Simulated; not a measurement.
# MgO: Mn on a Mg site

Method: DFT PBE, scalar-relativistic, plane waves, PAW. Run with 420 eV cutoff, 2×2×2 k-mesh, shifted by half a step, Gaussian smearing of 0.01 eV, collinear spin.

Host crystal, relaxed:

```cif
data_structure
_symmetry_space_group_name_H-M 'P 1'
_symmetry_Int_Tables_number 1
_cell_length_a 3.0077
_cell_length_b 3.0077
_cell_length_c 3.0077
_cell_angle_alpha 60.000
_cell_angle_beta 60.000
_cell_angle_gamma 60.000
_cell_volume 19.24
loop_
_atom_site_label
_atom_site_type_symbol
_atom_site_fract_x
_atom_site_fract_y
_atom_site_fract_z
_atom_site_occupancy
Mg1 Mg 0.00000 0.00000 0.00000 1
O1 O 0.50000 0.50000 0.50000 1
```

Supercell of 32 atoms, rows in host cell vectors: 1 1 1; -3 1 1; 1 -3 1. Atoms relax at the host's cell from a start displaced at random by 0.05 Å near the defect, so other minima may exist. The cell is small, so energies carry finite-size errors of tenths of an eV. The host's Kohn–Sham gap is 4.46 eV. Atoms are taken from and returned to the elements' standard states. Charged cells are corrected for image charges with the computed static dielectric tensor (mean 11.2) and aligned with the host's potential at far atoms (alignment terms reach 0.40 eV; the program doubts the alignment in some charges, where it is up to 0.40 eV). No band-filling term is added, and the Fermi level counts from the host's valence band top.

Defect: Mn on a Mg site set at (0.000, 0.000, 0.000) of the host cell. Before relaxation its nearest neighbours are 6 O at 2.13 Å.

```tsv
charge	E_f at the valence band top (eV)	over the neutral state (eV)	moment (μB)	largest move (Å)	atoms near the site
+1	0.97	-2.14	4.00	0.12	2 O at 2.00 Å, 2 O at 2.01 Å, 2 O at 2.20 Å
0	3.11	0.00	5.00	0.05	2 O at 2.17 Å, 4 O at 2.18 Å
-1	8.48	5.37	4.00	0.12	1 O at 2.23 Å, 5 O at 2.24 Å
```

Among the charges computed the stable one is +1 at the valence band top, changing to 0 at 2.14 eV. In charge -1 the extra carrier would gain by moving to a band edge of the host, so it isn't bound in the gap.

Cost: 7 of the runs behind this (inputs of 2 to 32 atoms) took 2.4 s to 6.7 min of wall time each (median 96 s), on 1 to 10 threads of Arm Neoverse V1 or Intel Xeon Platinum 8259CL (Skylake/Cascade Lake), where recorded. Of these: PBE single point, 2.4 s on 4 threads; PBE relaxation (3 runs), 1.7 to 6.7 min each on 4 threads. Launch command of the longest: `dft run input.yaml --threads 4 --pin off --max-ram 10240MiB --backend cpu --events-out ev --progress --plain --runs-dir out`. This isn't a like-for-like benchmark. Some machines were shared, and the program was a development build.
